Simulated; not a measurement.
**GaN: the effect of functional**

GaN:

```xyz
4
Lattice="3.1151 0.0000 0.0000 -1.5575 2.6977 0.0000 0.0000 0.0000 5.0605" Properties=species:S:1:pos:R:3 pbc="T T T"
Ga    1.5575    0.8992    2.5303
Ga    0.0000    1.7985    0.0000
N     1.5575    0.8992    4.4280
N     0.0000    1.7985    1.8977
```

The cell isn't the ideal one: volume scaled by 0.94.

Alike in all runs:

- Program: an electronic-structure code
- Task: single point
- Potentials or basis: all-electron LAPW, scalar-relativistic
- Cutoff: 413 eV (chosen from the basis error)
- Basis error allowed: 0.002 eV/atom
- k mesh: 10 × 10 × 5
- Occupations: fermi-dirac, width 0.05 eV
- Spin: no spin polarisation

```csv
functional,gap on the mesh (eV),pressure (GPa),largest force (eV/Å)
LDA,2.40,8.8,0.14
PBEsol,2.33,14.7,0.15
r2SCAN,?,?,?
```

What does the run with functional r2SCAN give?

gap on the mesh 2.84 eV; pressure 15.4 GPa; largest force 0.16 eV/Å.

Wall time of the runs with 4 atoms in the input: PBEsol single point, 22 s; LDA single point, 23 s; r2SCAN single point, 27 s. They ran on 2 threads of Arm Neoverse V2. Each time covers all that its run computed. The hosts were shared, and the program was a development build.
